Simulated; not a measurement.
A run of the program is set up as follows.

Contents of input.yaml:

```yaml
crystal:
  lattice:
    - [3.88551, 0.0, 0.0]
    - [0.0, 3.88551, 0.0]
    - [0.0, 0.0, 7.3489]
  atoms:
    - { symbol: Bi, position: [0.0, 0.5, 0.67096] }
    - { symbol: Bi, position: [0.5, 0.0, 0.32904] }
    - { symbol: Cl, position: [0.5, 0.0, 0.8528] }
    - { symbol: Cl, position: [0.0, 0.5, 0.1472] }
    - { symbol: O, position: [0.5, 0.5, 0.5] }
    - { symbol: O, position: [0.0, 0.0, 0.5] }
hamiltonian:
  xc: pbesol
  pseudopotentials: { kind: paw }
  dispersion: d3bjatm
kpoints:
  mp_grid: { grid: [7, 7, 4] }
scf:
  occupations: { method: fermi_dirac, width: 0.05 }
output:
  forces: true
  stress: true
  eigenvalues: true
relax:
  f_tol: 0.01
  max_steps: 40
  cell: { stress_tol: 0.05 }
```

Potentials or basis: built-in PAW.

Command:

```console
$ dft run input.yaml --threads 2 --pin off --max-ram 5632MiB --backend cpu --events-out ev --progress --plain --runs-dir out
```

**Question.** Estimate the relaxed cell.

**Answer.** a = 3.863 Å, b = 3.863 Å, c = 7.147 Å, α = 90.00°, β = 90.00°, γ = 90.00°.

**Question.** What does it give for the relaxed volume?

**Answer.** 17.77 Å³/atom.

**Question.** Estimate the band gap on the k mesh.

**Answer.** 2.60 eV, indirect (least direct gap 2.89 eV).

Step by step:
| step | energy change (eV) | largest force (eV/Å) | volume (Å³) |
| --- | --- | --- | --- |
| 1 | 0.0000 | 0.1050 | 110.95 |
| 2 | -0.0197 | 0.2731 | 105.61 |
| 3 | -0.0349 | 0.0829 | 107.24 |
| 4 | -0.0365 | 0.0162 | 107.19 |
| 5 | -0.0378 | 0.0069 | 106.78 |
| 6 | -0.0322 | 0.0067 | 106.78 |
| 7 | -0.0325 | 0.0039 | 106.63 |
| 8 | -0.0323 | 0.0039 | 106.63 |

Caveat: odd divisions of the mesh miss points on the zone boundary, where band edges often lie, so the gap on the mesh can be too wide; the plane-wave basis is chosen anew once the cell has moved, so the energies of steps on either side of that aren't comparable; spin-orbit coupling is left out, which as a rule narrows the gap of such compounds by several tenths of an eV; the PAW data sets come from PBE, with cores solved anew for the run's functional, which leaves a small shift of forces and pressure.

The cell as given is a measured one (18.49 Å³/atom); PBEsol+D3(BJ)-ATM puts the equilibrium volume -3.9 % from it, thermal expansion not counted.

Time and hardware: the run behind this (6 atoms in its input) needed 30 s (wall time) on 2 threads of Arm Neoverse V1, with a peak memory of 0.44 GiB. The host was shared, so the time is rough. The program was a development build.
